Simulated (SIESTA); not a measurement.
Mo2C:

```
Mo C
1.0
     3.05605    0.00000    0.00000
    -1.52802    2.64662    0.00000
     0.00000    0.00000    4.63896
Mo C
2 1
Direct
  0.66667 0.33333 0.75023
  0.33333 0.66667 0.24977
  0.00000 0.00000 0.50000
```

The cell comes from a database or a generator and needn't be the stable form of this composition.

Base run:

```yaml
Program: SIESTA 5.4.2
Functional: PBEsol
Potentials_or_basis: PseudoDojo 0.4 standard (PBEsol files)
Basis: DZP (energy shift 0.003 Ry; two zetas on semicore shells)
Grid_cutoff: 800 Ry
Energy_shift: 0.003 Ry
k_mesh: 8 × 8 × 4
Occupations: fermi-dirac, width 0.05 eV
Spin: no spin polarisation
```

Its results: band gap on the k mesh none (metal or under the smearing width); pressure -1.9 GPa; largest force 0.216 eV/Å.

Q: The run is repeated on the same cell with these changes: hubbard terms from none to Mo d U = 2 eV. What comes out?

A: Band gap on the k mesh none (metal or under the smearing width); pressure -4.0 GPa; largest force 0.203 eV/Å.

Caveats: the basis of atomic orbitals isn't converged, which shifts pressures, moduli and gaps; U without spin polarisation on a metal has little footing (some runs); the U is typed as a test and isn't derived for this compound (some runs).

Of two timed runs behind this (inputs of 3 atoms), the shorter took 3.7 min of wall time and the longer 7.7 min, on one thread of Arm Neoverse N1. Launch command of the longer: `siesta Mo2C.fdf > Mo2C.out 2>&1`. The hosts were shared, so the times are rough.
